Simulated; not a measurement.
A run of the program is set up as follows.

Contents of input.yaml:

```yaml
crystal:
  lattice:
    - [3.9924001523, 0.0, 0.0]
    - [-1.9962000762, 3.457519954, 0.0]
    - [0.0, 0.0, 7.03236271]
  atoms:
    - { symbol: Hf, position: [0.0, 0.0, 0.0] }
    - { symbol: Te, position: [0.6666666667, 0.3333333333, 0.75269935] }
    - { symbol: Te, position: [0.3333333333, 0.6666666667, 0.24730065] }
kpoints:
  mp_grid: { grid: [6, 6, 3] }
  band_path:
    path:
      - [0.0, 0.0, 0.0]
      - [0.5, 0.0, 0.0]
      - [0.3333333333, 0.3333333333, 0.0]
      - [0.0, 0.0, 0.0]
      - [0.0, 0.0, 0.5]
      - [0.5, 0.0, 0.5]
      - [0.3333333333, 0.3333333333, 0.5]
      - [0.0, 0.0, 0.5]
    npoints: 8
scf:
  occupations: { method: fermi_dirac, width: 0.05 }
hamiltonian:
  xc: pbesol
  pseudopotentials: { kind: all_electron, lapw: { basis_error: 0.002 } }
output:
  forces: true
  stress: true
  eigenvalues: true
```

Potentials or basis: all-electron LAPW, scalar-relativistic.

Command:

```bash
$ dft run input.yaml --threads 2 --pin off --max-ram 8192MiB --backend cpu --events-out ev --progress --plain --runs-dir out
```

**Question.** Estimate the largest force.

**Answer.** 0.007 eV/Å.

**Question.** Estimate the pressure.

**Answer.** -2.0 GPa.

**Question.** What does it give for the band gap along the path?

**Answer.** None (metal or under the smearing width).

Stress tensor (GPa, compression positive):
```
-2.59  0.00  0.00
 0.00 -2.59  0.00
 0.00  0.00 -0.89
```

Caveat: the k mesh is thin for a metal, which can move the energy by tens of meV per atom; spin-orbit coupling is left out, which moves the levels of the heavy elements; this functional lacks dispersion, which binds the layers, so the pressure and a relaxed spacing across them are unreliable.

The PBEsol band structure behind this (3 atoms in its input) took 17 s (wall time) on 2 threads of Arm Neoverse V2, with a peak memory of 0.36 GiB. The host was shared, so the time is rough. The program was a development build.
